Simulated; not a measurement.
Crystal: NbRh.

```
Rh Nb
1.0
     2.84200    0.00000    0.00000
     0.00000    2.84200    0.00000
     0.00000    0.00000    3.80900
Rh Nb
1 1
Cartesian
  1.4210 1.4210 1.9045
  0.0000 0.0000 0.0000
```

Base run:

```yaml
Program: an electronic-structure code
Functional: r2SCAN
Potentials_or_basis: all-electron LAPW, scalar-relativistic
Cutoff: 247 eV (chosen from the basis error)
Basis_error_allowed: 0.001 eV/atom
k_mesh: 9 × 9 × 7
Occupations: fermi-dirac, width 0.05 eV
Spin: no spin polarisation
Hubbard_terms: Nb d U = 4 eV, Rh d U = 4 eV
```

Its results: band gap on the k mesh none (metal or under the smearing width); pressure 7.6 GPa.

After a change of settings the same cell gave: band gap on the k mesh none (metal or under the smearing width); pressure 10.2 GPa. Which change was it?
A. hubbard terms from Nb d U = 4 eV, Rh d U = 4 eV to Nb d U = 5 eV, Rh d U = 5 eV
B. hubbard terms from Nb d U = 4 eV, Rh d U = 4 eV to none
C. hubbard terms from Nb d U = 4 eV, Rh d U = 4 eV to Nb d U = 3 eV, Rh d U = 3 eV

A.

Caveats: U is the effective U less J, on atomic orbitals that reach past the spheres; U without spin polarisation on a metal has little footing; the U is typed as a test and isn't derived for this compound; the density of states is complete only up to the lowest level of the last band computed.

Runs at the PBE level aren't shown here.

Cost: 7 timed runs behind this (inputs of 2 atoms) took 45 to 81 s of wall time each (median 61 s), on one thread of Arm Neoverse N1. Launch command: `dft run input.yaml --threads 1 --pin off --max-ram 3072MiB --backend cpu --events-out ev --progress --plain --runs-dir out`. The hosts were shared, and the program was a development build.
